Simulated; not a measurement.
**³⁹K NMR of the central transition in K2H6PbO6**

Cell: a computed structure from the Materials Project (it need not be an observed phase), taken as it stands.

```cif
data_K2H6PbO6
_symmetry_space_group_name_H-M 'R-3:H'
_symmetry_Int_Tables_number 148
_cell_length_a 6.7192
_cell_length_b 6.7192
_cell_length_c 13.2493
_cell_angle_alpha 90.000
_cell_angle_beta 90.000
_cell_angle_gamma 120.000
loop_
_atom_site_label
_atom_site_type_symbol
_atom_site_symmetry_multiplicity
_atom_site_Wyckoff_symbol
_atom_site_fract_x
_atom_site_fract_y
_atom_site_fract_z
K K 6 c 0.0000 0.0000 0.7144
H H 18 f 0.6716 0.7875 0.5308
Pb Pb 3 a 0.0000 0.0000 0.0000
O O 18 f 0.6385 0.8895 0.5728
```

One atom of each set is listed; the run and its k-mesh use a cell of 15 atoms with edges of 5.88, 5.88, 5.88 Å.

Method: Kohn–Sham DFT, r2SCAN, plane waves and PAW, scalar-relativistic, 500 eV cutoff, Γ-centred 4×4×4 k-points, Fermi–Dirac smearing 0.02 eV.

³⁹K has I = 3/2 and Q = 60.30 mb (Pyykkö 2018); at 16.4 T its Larmor frequency is ν₀ = 32.6 MHz. Only the quadrupole interaction is simulated: positions count from each site's isotropic chemical shift, and J coupling is left out, as are shift anisotropy and dipolar coupling, which fast spinning averages.

Simulated pattern of one K site (fast magic-angle spinning, Gaussian broadening 0.02 kHz):

```tsv
offset (kHz)	height
-0.9398	0
-0.9177	0
-0.8956	3
-0.8735	4
-0.8515	4
-0.8294	4
-0.8073	5
-0.7852	5
-0.7632	5
-0.7411	5
-0.7190	5
-0.6969	5
-0.6749	5
-0.6528	5
-0.6307	6
-0.6087	6
-0.5866	9
-0.5645	68
-0.5424	69
-0.5204	47
-0.4983	40
-0.4762	36
-0.4541	34
-0.4321	32
-0.4100	32
-0.3879	32
-0.3658	31
-0.3438	31
-0.3217	32
-0.2996	33
-0.2775	34
-0.2555	36
-0.2334	38
-0.2113	42
-0.1893	49
-0.1672	61
-0.1451	100
-0.1230	66
-0.1010	1
-0.0789	0
```

**Question.** Which |C_Q| and η does the pattern imply?

**Answer.** The pattern spans 0.772 kHz before broadening and its centre of gravity is at -0.360 kHz, which fixes P_Q; the places of the horns and steps fix η. That gives P_Q = 0.686 MHz, |C_Q| = 0.686 MHz and η = 0.00. The sign of C_Q can't be read from the pattern.

An axis of threefold or higher order runs through K, so V_zz lies along it and η is zero.

The largest force is 0.5 eV/Å, so the atoms aren't at the calculated equilibrium and relaxing them would move these values.

Timing: the run behind this (15 atoms in its input) took 13 s (wall time) on one thread of Intel Xeon 6975P-C (Granite Rapids). Command: `dft run input.yaml --threads 1 --pin off --max-ram 2560MiB --backend cpu --events-out ev --progress --plain --runs-dir out`. The host was shared, and the program was a development build.
